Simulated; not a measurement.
# BN: a relaxation, part 1 of 2

Aim: relax the cell and atoms of BN.

Program: an electronic-structure code. Level of theory: DFT PBEsol, scalar-relativistic, plane waves, PAW. These are calculated values, not measurements.

**Measured values to compare with.**

Q: Is the gap direct or indirect, and at what energy does it appear?

A: In bulk crystals it is indirect. Photoluminescence at 8 K from crystals grown at high pressure and temperature shows phonon-assisted lines at 5.76, 5.79, 5.86 and 5.89 eV, which the authors take as proof of an indirect gap [3]. Reflectance of a bulk crystal at 10 K has a maximum at 6.1 eV, assigned to direct excitons [6]. A film laid down on sapphire by pulsed laser deposition absorbs most strongly near 214 nm at room temperature, and a Tauc plot was read as a direct gap of about 5.95 eV [8]. That reading is doubtful as a band gap, since the Tauc construction assumes band-to-band absorption without excitonic effects and the edge here is strongly excitonic. An exciton lies below the quasiparticle gap of its own kind, direct or indirect, by its binding energy, some tenths of an eV, and the phonon-assisted lines lie lower still by the energy of the emitted phonon.

Q: How wide are the valence bands?

A: Angle-resolved photoemission at 25 K, on a bulk-like flake exfoliated onto Nb-doped TiO₂, gives 6.8 eV for the π band and 19.4 eV for the π and σ bands together [5].

Q: What are the zone-centre phonon frequencies?

A: The high-frequency in-plane E₂g Raman mode lies at 1366.6 ± 0.2 cm⁻¹ as a mean over six bulk crystals [1], and at 1365.46 ± 0.04 cm⁻¹ in a floating-zone crystal of natural isotopic composition at 295 K [2]. The difference of 1.1 cm⁻¹ exceeds both stated errors and may come from spectrometer calibration. The interlayer shear mode of the same floating-zone crystal is at 51.78 ± 0.09 cm⁻¹ [2]. The infrared-active in-plane E₁u TO mode, fitted to room-temperature reflectance of three epitaxial films on sapphire between 8 and 60 nm thick, falls between 1367.15 and 1368.66 cm⁻¹ [7]; strain may contribute to this spread.

Q: How strongly do the layers bind?

A: Force microscopy on small mesas in ambient air at room temperature gives a cohesion energy of 0.326 ± 0.026 J/m² when the layers are pulled apart and 0.372 ± 0.015 J/m² when they are sheared [4]. The authors suggest that a little friction raises the shear result [4]. The first value is therefore the better one to set beside a calculated interlayer binding energy.

Q: What does pressure do?

A: Earlier work quoted in [3] found that the absorption edge moves down by 36 ± 1 meV/GPa up to 2.3 GPa. Other earlier measurements, also quoted there, show the high- and low-frequency E₂g modes rising by about 4 and 5 cm⁻¹/GPa between 0 and 11 GPa, and place the change to wurtzite BN near 13 GPa [3]. That pressure probably marks a kinetic onset on compression, so it is not a test of the enthalpy crossing between the two phases.

Sources

[1] "Raman Signature and Phonon Dispersion of Atomically Thin Boron Nitride" (2020, arXiv:2008.01656)
[2] "Growth of hexagonal BN crystals by traveling-solvent floating zone" (2024, arXiv:2412.17195)
[3] "Spontaneous emission of color centers at 4eV in hexagonal boron nitride under hydrostatic pressure" (2019, arXiv:1905.07985)
[4] "Direct measurements of interfacial adhesion in 2D materials and van der Waals heterostructures in ambient air" (2020, doi:10.1038/s41467-020-19411-7)
[5] "Electronic Structure of Exfoliated and Epitaxial Hexagonal Boron Nitride" (2018, arXiv:1807.11252)
[6] "Direct band-gap crossover in epitaxial monolayer boron nitride" (2019, doi:10.1038/s41467-019-10610-5)
[7] "Temperature induced giant shift of phonon energy in epitaxial boron nitride layers" (2022, arXiv:2204.12905)
[8] "Unidirectional domain growth of hexagonal boron nitride thin films" (2022, arXiv:2208.09469)

The values used for the comparison:

A printed reference work, textbook reports, for a bulk crystal of BN: lattice constant a 2.504 Å; lattice constant c 6.6612 Å.

How close the calculation comes is told below.

## 1. The starting structure

Symmetry: P6_3/mmc, No. 194, hexagonal system. Conventional cell: a = 2.504 Å, b = 2.504 Å, c = 6.661 Å, α = 90.00°, β = 90.00°, γ = 120.00°. B (site symmetry -6m2) has 3 N at 1.45 Å as nearest neighbours. N (site symmetry -6m2) is surrounded by 3 B at 1.45 Å.

As a file:

```cif
data_structure
_symmetry_space_group_name_H-M 'P 1'
_symmetry_Int_Tables_number 1
_cell_length_a 2.5040
_cell_length_b 2.5040
_cell_length_c 6.6612
_cell_angle_alpha 90.000
_cell_angle_beta 90.000
_cell_angle_gamma 120.000
_cell_volume 36.17
loop_
_atom_site_label
_atom_site_type_symbol
_atom_site_fract_x
_atom_site_fract_y
_atom_site_fract_z
_atom_site_occupancy
B1 B 0.33333 0.66667 0.25000 1
B2 B 0.66667 0.33333 0.75000 1
N1 N 0.33333 0.66667 0.75000 1
N2 N 0.66667 0.33333 0.25000 1
```

Source of the structure: the Crystallography Open Database.

## 2. A first look at the start

Input file input.yaml:

```yaml
crystal:
  lattice:
    - [2.5039917043, 0.0, 0.0]
    - [-1.2519958522, 2.1685204268, 0.0]
    - [0.0, 0.0, 6.6612]
  atoms:
    - { symbol: B, position: [0.3333333333, 0.6666666667, 0.25] }
    - { symbol: B, position: [0.6666666667, 0.3333333333, 0.75] }
    - { symbol: "N", position: [0.3333333333, 0.6666666667, 0.75] }
    - { symbol: "N", position: [0.6666666667, 0.3333333333, 0.25] }
basis:
  ecutwfc: 420
kpoints:
  mp_grid: { grid: [12, 12, 4] }
hamiltonian:
  xc: pbesol
scf:
  occupations: { method: gaussian, width: 0.1 }
output:
  forces: true
  stress: true
  eigenvalues: true
```

Command:

```sh
> dft run input.yaml --threads 1 --pin off --max-ram 2560MiB --backend cpu --events-out ev --progress --plain --runs-dir out
```

Standard output (excerpt; [...] marks lines left out):

```text
[...]
SCF converged after 6 iterations
Free energy (F): -1067.554178 eV
[...]
E sigma→0 (E₀):  -1067.554178 eV
Fermi energy:    6.717385 eV
[...]
--- Forces (eV/Å), atoms counted from 1 ---
  atom   1  B      0.00000000    -0.00000000     0.00000000
  atom   2  B     -0.00000000     0.00000000     0.00000000
  atom   3  N      0.00000000    -0.00000000     0.00000000
  atom   4  N     -0.00000000     0.00000000     0.00000000
[...]
--- Stress (GPa, compression-positive) ---
        0.230588      -0.000000       0.000000
       -0.000000       0.230588       0.000000
        0.000000       0.000000       0.835948
  P = ⅓ Tr σ = 0.4324 GPa (4.324 kbar)
--- Band table (eV; the first three rows and the last of 57) ---
  k-point 0: bands = ["-13.1287", "-12.8322", "-1.6504", "0.4957", "3.3195", "3.3195", "3.3548", "3.3548", "9.6641", "14.7651", "16.1522", "16.1522"]
[...]
```

Wall time 1.6 s (1 thread of AMD EPYC 7R43 (Zen 3), shared host); peak memory 0.32 GiB.

The probe gives pressure 0.4 GPa, largest force 0.00 eV/Å, gap on this mesh 4.19 eV.

(Continued in part 2 of 2.)
